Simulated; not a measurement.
# SiO2 (Cristobalite): a single-point run

Wanted: field gradients for SiO2 (Cristobalite).

Program: an electronic-structure code. Level of theory: DFT, PBE, plane-wave PAW, default files, scalar-relativistic, frozen cores. These are calculated values, not measurements.

## Step 1: The system as given

It takes space group P4_12_12 (No. 92, tetragonal). Conventional cell: a = 3.977 Å, b = 3.977 Å, c = 5.538 Å, α = 90.00°, β = 90.00°, γ = 90.00°. Si (site symmetry 2) has 4 O at 1.28 Å as nearest neighbours. O (site symmetry 1) has 2 Si at 1.28 Å as nearest neighbours.

Coordinates:

```
Si O
1.0
     3.97736    0.00000    0.00000
     0.00000    3.97736    0.00000
     0.00000    0.00000    5.53784
Si O
4 8
Direct
  0.30028 0.30028 0.00000
  0.19972 0.80028 0.25000
  0.69972 0.69972 0.50000
  0.80028 0.19972 0.75000
  0.23920 0.10440 0.17870
  0.39560 0.73920 0.42870
  0.76080 0.89560 0.67870
  0.60440 0.26080 0.92870
  0.73920 0.39560 0.57130
  0.89560 0.76080 0.32130
  0.26080 0.60440 0.07130
  0.10440 0.23920 0.82130
```

## Step 2: The calculation

input.yaml reads:

```yaml
crystal:
  lattice:
    - [3.97736, 0.0, 0.0]
    - [0.0, 3.97736, 0.0]
    - [0.0, 0.0, 5.53784]
  atoms:
    - { symbol: Si, position: [0.30028, 0.30028, 0.0] }
    - { symbol: Si, position: [0.19972, 0.80028, 0.25] }
    - { symbol: Si, position: [0.69972, 0.69972, 0.5] }
    - { symbol: Si, position: [0.80028, 0.19972, 0.75] }
    - { symbol: O, position: [0.2392, 0.1044, 0.1787] }
    - { symbol: O, position: [0.3956, 0.7392, 0.4287] }
    - { symbol: O, position: [0.7608, 0.8956, 0.6787] }
    - { symbol: O, position: [0.6044, 0.2608, 0.9287] }
    - { symbol: O, position: [0.7392, 0.3956, 0.5713] }
    - { symbol: O, position: [0.8956, 0.7608, 0.3213] }
    - { symbol: O, position: [0.2608, 0.6044, 0.0713] }
    - { symbol: O, position: [0.1044, 0.2392, 0.8213] }
kpoints:
  mp_grid: { grid: [5, 5, 4] }
scf:
  occupations: { method: fermi_dirac, width: 0.02 }
  max_iter: 100
hamiltonian:
  xc: pbe
  pseudopotentials: { kind: paw, frozen_core: stored }
output:
  forces: true
  stress: true
  populations: true
  efg: { quadrupole_moments_barn: { O: -0.02558 } }
```

Launch:

```console
dft run input.yaml --threads 1 --pin off --max-ram 3072MiB --backend cpu --events-out ev --progress --plain --runs-dir out
```

Q: Will this input give a usable result? If not, why, and what should change?

The run converged and reported no error. It gives a pressure of 449 GPa and a largest force of 18.9 eV/Å, which is large; a structure far from rest gives such values too, whatever the setting.

The structure is squeezed far below its natural size. The shortest distance in the input is 1.28 Å, between atoms 2 (Si) and 5 (O).

The cure: use the intended lattice or bond lengths.

Time and hardware: of two timed runs behind this (inputs of 12 atoms), the shorter took 9.8 s of wall time and the longer 15 s, on one thread of Intel Xeon Platinum 8259CL (Skylake/Cascade Lake). The hosts were shared, so the times are rough. The program was a development build.
